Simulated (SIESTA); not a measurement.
# CuPd (Cmmm) in SIESTA: notebook, part 2 of 2

SIESTA 5.4.2.

**3. Single point, LDA, 13.12 Å³/atom**

CuPd.fdf reads:

```
SystemName                      CuPd
SystemLabel                     CuPd
NumberOfSpecies                 2
NumberOfAtoms                   2
%block ChemicalSpeciesLabel
  1  46 Pd
  2  29 Cu
%endblock ChemicalSpeciesLabel

LatticeConstant                 1.0 Ang
%block LatticeVectors
     1.4863524516    -2.1521212933     0.0000000000
     1.4863524516     2.1521212933     0.0000000000
     0.0000000000     0.0000000000     4.1025056437
%endblock LatticeVectors
AtomicCoordinatesFormat         Fractional
%block AtomicCoordinatesAndAtomicSpecies
     0.5000000000     0.5000000000     0.5000000000  1  Pd
     0.0000000000     0.0000000000     0.0000000000  2  Cu
%endblock AtomicCoordinatesAndAtomicSpecies

%block kgrid.MonkhorstPack
   11   0   0  0.0
    0  11   0  0.0
    0   0   7  0.0
%endblock kgrid.MonkhorstPack
XC.Functional                   LDA
XC.Authors                      PW92
PAO.BasisSize                   DZP
PAO.EnergyShift                 0.003 Ry
Mesh.Cutoff                     800 Ry
OccupationFunction              FD
ElectronicTemperature           0.05 eV
MaxSCFIterations                120
SCF.MustConverge                false
SCF.Mixer.Method                Pulay
SCF.Mixer.Weight                0.25
SCF.Mixer.History               8
SCF.DM.Tolerance                5.0e-05
SCF.H.Tolerance                 1.0e-03 eV
WriteForces                     true
Charge.Mulliken                 end
%block PAO.Basis
  Pd 5
  n=4 0 2
    2.827 0.000
  n=5 0 2
    8.463 0.000
  n=4 1 2
    3.241 0.000
  n=5 1 1
    8.463
  n=4 2 2
    5.842 0.000
  Cu 5
  n=3 0 2
    2.379 0.000
  n=4 0 2
    7.181 0.000
  n=3 1 2
    2.662 0.000
  n=4 1 1
    7.181
  n=3 2 2
    4.908 0.000
%endblock PAO.Basis
```

Potentials or basis: PseudoDojo 0.4 standard (LDA files), DZP (energy shift 0.003 Ry; two zetas on semicore shells).

Launch:

```console
$ siesta < CuPd.fdf > CuPd.out 2>&1
```

Run time: 66 s. Hardware: 1 thread of Arm Neoverse V2, shared host; peak memory 0.31 GiB.

The run converged. Its results:

| Quantity | Value |
| --- | --- |
| Free energy | -8827.2042 eV |
| Pressure | -4.2 GPa |
| Band gap on the k mesh | none (metal or under the smearing width) |

Caveat: short orbitals over semicore shells can move pressures by several GPa; the basis of atomic orbitals isn't converged, which shifts pressures, moduli and gaps.

**4. Single point, LDA, 13.40 Å³/atom**

CuPd.fdf, as its differences from that of step 3:

```diff
@@ -11,5 +11,5 @@
 %block LatticeVectors
-     1.4863524516    -2.1521212933     0.0000000000
-     1.4863524516     2.1521212933     0.0000000000
-     0.0000000000     0.0000000000     4.1025056437
+     1.4968200672    -2.1672775764     0.0000000000
+     1.4968200672     2.1672775764     0.0000000000
+     0.0000000000     0.0000000000     4.1313974804
 %endblock LatticeVectors
```

Launch:

```console
$ siesta CuPd.fdf > CuPd.out 2>&1
```

Run time: 68 s. Hardware: 1 thread of Arm Neoverse V2, shared host; peak memory 0.31 GiB.

It converged, with:

- Free energy: -8827.1832 eV
- Pressure: -7.8 GPa
- Band gap on the k mesh: none (metal or under the smearing width)

Caveat: short orbitals over semicore shells can move pressures by several GPa; the basis of atomic orbitals isn't converged, which shifts pressures, moduli and gaps.

**5. Single point, LDA, 13.68 Å³/atom**

CuPd.fdf, as its differences from that of step 4:

```diff
@@ -11,5 +11,5 @@
 %block LatticeVectors
-     1.4968200672    -2.1672775764     0.0000000000
-     1.4968200672     2.1672775764     0.0000000000
-     0.0000000000     0.0000000000     4.1313974804
+     1.5071432905    -2.1822247906     0.0000000000
+     1.5071432905     2.1822247906     0.0000000000
+     0.0000000000     0.0000000000     4.1598907772
 %endblock LatticeVectors
```

Launch:

```console
$ siesta CuPd.fdf > CuPd.out 2>&1
```

Run time: 66 s. Hardware: 1 thread of Arm Neoverse V2, shared host; peak memory 0.31 GiB.

The run converged. Its results:

* Free energy: -8827.1505 eV
* Pressure: -10.9 GPa
* Band gap on the k mesh: none (metal or under the smearing width)

Caveat: short orbitals over semicore shells can move pressures by several GPa; the basis of atomic orbitals isn't converged, which shifts pressures, moduli and gaps.

**6. Single point, LDA, 13.96 Å³/atom**

CuPd.fdf, as its differences from that of step 5:

```diff
@@ -11,5 +11,5 @@
 %block LatticeVectors
-     1.5071432905    -2.1822247906     0.0000000000
-     1.5071432905     2.1822247906     0.0000000000
-     0.0000000000     0.0000000000     4.1598907772
+     1.5173270000    -2.1969700000     0.0000000000
+     1.5173270000     2.1969700000     0.0000000000
+     0.0000000000     0.0000000000     4.1879990000
 %endblock LatticeVectors
```

Potentials or basis: PseudoDojo 0.4 standard (LDA files), DZP (energy shift 0.003 Ry; two zetas on semicore shells).

Launch:

```console
$ siesta CuPd.fdf > CuPd.out 2>&1
```

It took 64 s on 1 thread of Arm Neoverse V2, shared host; peak memory 0.31 GiB.

Results (log left out):

```yaml
Free_energy: -8827.1078 eV
Pressure: -13.6 GPa
Band_gap_on_the_k_mesh: none (metal or under the smearing width)
```

Caveat: short orbitals over semicore shells can move pressures by several GPa; the basis of atomic orbitals isn't converged, which shifts pressures, moduli and gaps.

**7. Single point, LDA, 14.24 Å³/atom**

CuPd.fdf, as its differences from that of step 6:

```diff
@@ -11,5 +11,5 @@
 %block LatticeVectors
-     1.5173270000    -2.1969700000     0.0000000000
-     1.5173270000     2.1969700000     0.0000000000
-     0.0000000000     0.0000000000     4.1879990000
+     1.5273758160    -2.2115198942     0.0000000000
+     1.5273758160     2.2115198942     0.0000000000
+     0.0000000000     0.0000000000     4.2157349010
 %endblock LatticeVectors
```

Launch:

```console
$ siesta < CuPd.fdf > CuPd.out 2>&1
```

Wall time 63 s (1 thread of Arm Neoverse V2, shared host); peak memory 0.3 GiB.

The run converged. Its results:

* Free energy: -8827.0562 eV
* Pressure: -15.9 GPa
* Band gap on the k mesh: none (metal or under the smearing width)

Caveat: short orbitals over semicore shells can move pressures by several GPa; the basis of atomic orbitals isn't converged, which shifts pressures, moduli and gaps.

**8. Single point, LDA, 14.52 Å³/atom**

CuPd.fdf, as its differences from that of step 7:

```diff
@@ -11,5 +11,5 @@
 %block LatticeVectors
-     1.5273758160    -2.2115198942     0.0000000000
-     1.5273758160     2.2115198942     0.0000000000
-     0.0000000000     0.0000000000     4.2157349010
+     1.5372941187    -2.2258808154     0.0000000000
+     1.5372941187     2.2258808154     0.0000000000
+     0.0000000000     0.0000000000     4.2431105700
 %endblock LatticeVectors
```

Launch:

```console
$ siesta < CuPd.fdf > CuPd.out 2>&1
```

Run time: 66 s. Hardware: 1 thread of Arm Neoverse V2, shared host; peak memory 0.32 GiB.

It converged, with:

- Free energy: -8826.9970 eV
- Pressure: -18.0 GPa
- Band gap on the k mesh: none (metal or under the smearing width)

Caveat: short orbitals over semicore shells can move pressures by several GPa; the basis of atomic orbitals isn't converged, which shifts pressures, moduli and gaps.

**9. Single point, LDA, 14.80 Å³/atom**

CuPd.fdf, as its differences from that of step 8:

```diff
@@ -11,5 +11,5 @@
 %block LatticeVectors
-     1.5372941187    -2.2258808154     0.0000000000
-     1.5372941187     2.2258808154     0.0000000000
-     0.0000000000     0.0000000000     4.2431105700
+     1.5470860650    -2.2400587825     0.0000000000
+     1.5470860650     2.2400587825     0.0000000000
+     0.0000000000     0.0000000000     4.2701374807
 %endblock LatticeVectors
```

Potentials or basis: PseudoDojo 0.4 standard (LDA files), DZP (energy shift 0.003 Ry; two zetas on semicore shells).

Launch:

```console
$ siesta < CuPd.fdf > CuPd.out 2>&1
```

It took 63 s on 1 thread of Arm Neoverse V2, shared host; peak memory 0.31 GiB.

It converged, with:

| Property | Result |
| --- | --- |
| Free energy | -8826.9312 eV |
| Pressure | -19.7 GPa |
| Band gap on the k mesh | none (metal or under the smearing width) |

Caveat: short orbitals over semicore shells can move pressures by several GPa; the basis of atomic orbitals isn't converged, which shifts pressures, moduli and gaps.

**10. Equation of state, LDA**

Potentials or basis: PseudoDojo 0.4 standard (LDA files), DZP (energy shift 0.003 Ry; two zetas on semicore shells).

This step only gathers the single runs of the series.

What came out:

```
Equilibrium volume                        : 12.84 Å³/atom (rough: see the caveat)
Bulk modulus at fixed shape and positions : 203 GPa (rough)
```

Energy against volume, from the lowest point:
| volume (Å³/atom) | energy (meV/atom) |
| --- | --- |
| 13.123 | 0.00 |
| 13.402 | 10.49 |
| 13.682 | 26.82 |
| 13.961 | 48.19 |
| 14.240 | 73.97 |
| 14.519 | 103.57 |
| 14.798 | 136.47 |

Caveat: the minimum lies near or beyond the end of the volumes run; short orbitals over semicore shells can move pressures by several GPa; the cell was scaled at fixed shape and fractional positions, which overstates the stiffness of a crystal with free parameters, most of all of layers and chains; the basis of atomic orbitals isn't converged, which shifts pressures, moduli and gaps.
